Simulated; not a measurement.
**CsCl in 14 trial structures**

CsCl was placed in 14 structures, taken from a database of computed structures, borrowed from other compounds or built from prototypes, and relaxed with PBEsol and then r2SCAN+rVV10, symmetry kept. Energies are static, from a final single point; gaps are the least over its mesh and special points. Computed values for non-magnetic cells; some structures come from databases, others from prototypes and may be hypothetical.

```json
{"start": "database cell Pm-3m (2 atoms)", "ends in": "Pm-3m", "volume (Å³/atom)": "34.08", "energy, r2SCAN+rVV10 (meV/atom)": "0", "gap, r2SCAN+rVV10 (eV)": "5.81", "shaken (PBEsol)": "returns (8 atoms)"}
{"start": "h-MgO type", "ends in": "P6_3/mmc", "volume (Å³/atom)": "51.53", "energy, r2SCAN+rVV10 (meV/atom)": "123", "gap, r2SCAN+rVV10 (eV)": "4.91", "shaken (PBEsol)": "returns (8 atoms)"}
{"start": "wurtzite", "ends in": "P6_3/mmc", "volume (Å³/atom)": "51.53", "energy, r2SCAN+rVV10 (meV/atom)": "123", "gap, r2SCAN+rVV10 (eV)": "4.91", "shaken (PBEsol)": "returns (8 atoms)"}
{"start": "BP type (No. 216)", "ends in": "F-43m", "volume (Å³/atom)": "57.52", "energy, r2SCAN+rVV10 (meV/atom)": "205", "gap, r2SCAN+rVV10 (eV)": "4.80", "shaken (PBEsol)": "returns (8 atoms)"}
{"start": "BeO type (No. 186)", "ends in": "P6_3/mmc", "volume (Å³/atom)": "51.53", "energy, r2SCAN+rVV10 (meV/atom)": "123", "gap, r2SCAN+rVV10 (eV)": "4.91", "shaken (PBEsol)": "returns (8 atoms)"}
{"start": "InSe type (No. 12)", "ends in": "Cmcm", "volume (Å³/atom)": "37.09", "energy, r2SCAN+rVV10 (meV/atom)": "34", "gap, r2SCAN+rVV10 (eV)": "5.66", "shaken (PBEsol)": "returns (8 atoms)"}
{"start": "zincblende", "ends in": "F-43m", "volume (Å³/atom)": "57.51", "energy, r2SCAN+rVV10 (meV/atom)": "205", "gap, r2SCAN+rVV10 (eV)": "4.80", "shaken (PBEsol)": "returns (8 atoms)"}
{"start": "CsCl type", "ends in": "Pm-3m", "volume (Å³/atom)": "34.08", "energy, r2SCAN+rVV10 (meV/atom)": "0", "gap, r2SCAN+rVV10 (eV)": "5.81", "shaken (PBEsol)": "returns (8 atoms)"}
{"start": "CdTe type (No. 36)", "ends in": "P6_3/mmc", "volume (Å³/atom)": "51.53", "energy, r2SCAN+rVV10 (meV/atom)": "123", "gap, r2SCAN+rVV10 (eV)": "4.91", "shaken (PBEsol)": "returns (8 atoms)"}
{"start": "rocksalt", "ends in": "Fm-3m", "volume (Å³/atom)": "41.48", "energy, r2SCAN+rVV10 (meV/atom)": "39", "gap, r2SCAN+rVV10 (eV)": "5.43", "shaken (PBEsol)": "returns (8 atoms)"}
{"start": "4H polytype", "ends in": "P6_3mc", "volume (Å³/atom)": "49.12", "energy, r2SCAN+rVV10 (meV/atom)": "153", "gap, r2SCAN+rVV10 (eV)": "4.84", "shaken (PBEsol)": "returns (8 atoms)"}
{"start": "HgS type (No. 154)", "ends in": "Fm-3m", "volume (Å³/atom)": "41.49", "energy, r2SCAN+rVV10 (meV/atom)": "39", "gap, r2SCAN+rVV10 (eV)": "5.43", "shaken (PBEsol)": "returns (6 atoms)"}
{"start": "NiAs type", "ends in": "P6_3/mmc", "volume (Å³/atom)": "41.29", "energy, r2SCAN+rVV10 (meV/atom)": "60", "gap, r2SCAN+rVV10 (eV)": "5.35", "shaken (PBEsol)": "returns (8 atoms)"}
{"start": "database cell Fm-3m (2 atoms)", "ends in": "Fm-3m", "volume (Å³/atom)": "41.48", "energy, r2SCAN+rVV10 (meV/atom)": "39", "gap, r2SCAN+rVV10 (eV)": "5.43", "shaken (PBEsol)": "returns (8 atoms)"}
```
Energies count from the lowest cell; the last column tells what a randomly displaced small cell does when relaxed without symmetry, which tests only the distortions that fit it.

Of the symmetric cells the lowest is the one started from CsCl type, which ends in Pm-3m (No. 221), 34 meV an atom below the next (InSe type (No. 12)). PBEsol's relaxations put the cell from rocksalt lowest instead. Other structures, not tried here, could lie lower.

The start from database cell Pm-3m (2 atoms) relaxes into the same structure as CsCl type. The start from database cell Fm-3m (2 atoms), HgS type (No. 154) relaxes into the same structure as rocksalt. The start from BeO type (No. 186), wurtzite, CdTe type (No. 36) relaxes into the same structure as h-MgO type. The start from zincblende relaxes into the same structure as BP type (No. 216).

The cells in order of energy (the first three):
- CsCl type: Pm-3m, 34.08 Å³ an atom. Cs has 8 Cl at 3.54 Å; Cl has 8 Cs at 3.54 Å.
- InSe type (No. 12): Cmcm, 37.09 Å³ an atom. Cs has 7 Cl at 3.41–3.60 Å; Cl has 7 Cs at 3.41–3.60 Å.
- rocksalt: Fm-3m, 41.48 Å³ an atom. Cs has 6 Cl at 3.46 Å; Cl has 6 Cs at 3.46 Å.

The lowest symmetric cell:
```yaml
crystal:
  lattice:
    - [4.08473, 0.00000, 0.00000]
    - [0.00000, 4.08473, 0.00000]
    - [0.00000, 0.00000, 4.08473]
  atoms:
    - { symbol: Cs, position: [0.00000, 0.00000, 0.00000] }
    - { symbol: Cl, position: [0.50000, 0.50000, 0.50000] }
```

Spin-orbit coupling is left out.

For some runs the program warns that the potential is rough where the density is thin, which bears on the empty states there.

Wall time of the runs with 2 to 8 atoms in the input: r2SCAN+rVV10 single point (14 runs), 4 to 63 s each; PBEsol relaxation (28 runs), 2.9 s to 3.2 min each; r2SCAN+rVV10 relaxation (14 runs), 9.1 s to 5.5 min each. They ran on 2 to 4 threads of various Arm Neoverse and Intel Xeon processors. Launch command of the longest: `dft run input.yaml --threads 4 --pin off --max-ram 4608MiB --backend cpu --events-out ev --progress --plain --runs-dir out`. Each time covers all that its run computed. The hosts were shared with other jobs. The program was a development build.
